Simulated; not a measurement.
NiO2: the effect of functional

The system is NiO2.

```
Ni O
1.0
     1.40213    0.80952    6.97429
    -1.40213    0.80952    6.97429
     0.00000   -1.61904    6.97429
Ni O
1 2
Direct
  0.00000 0.00000 0.00000
  0.37879 0.37879 0.37879
  0.62121 0.62121 0.62121
```

The cell comes from a database or a generator and needn't be the stable form of this composition.

Alike in all runs:

| Property | Result |
| --- | --- |
| Program | unnamed code |
| Task | band structure |
| Potentials or basis | all-electron LAPW, scalar-relativistic |
| Basis error allowed | 0.002 eV/atom |
| k mesh | 11 × 11 × 11 |
| Occupations | fermi-dirac, width 0.05 eV |
| Spin | collinear spin, ferromagnetic start |
| Starting moments | [1.0, 0.0, 0.0] μB |

```csv
functional,cutoff,gap on the mesh (eV),pressure (GPa),largest force (eV/Å)
LDA,438 eV (chosen from the basis error),1.21,-7.7,0.96
PBEsol,439 eV (chosen from the basis error),1.26,-3.8,0.50
r2SCAN,439 eV (chosen from the basis error),?,?,?
```

Problem. What does the run with functional r2SCAN give?

Solution. gap on the mesh 1.78 eV; pressure -4.2 GPa; largest force 0.45 eV/Å.

Caveats: the starting moments weren't kept.

A k mesh can miss the band edges.

Wall times with 3 atoms in the input: LDA band structure, 2.5 min; PBEsol band structure, 2.6 min; r2SCAN band structure, 4.3 min. They ran on 4 threads of Intel Xeon at 2.5 GHz (Skylake/Cascade Lake). The times give a sense of scale, and aren't a controlled comparison. The hosts were shared, so the times are rough. The program was a development build.
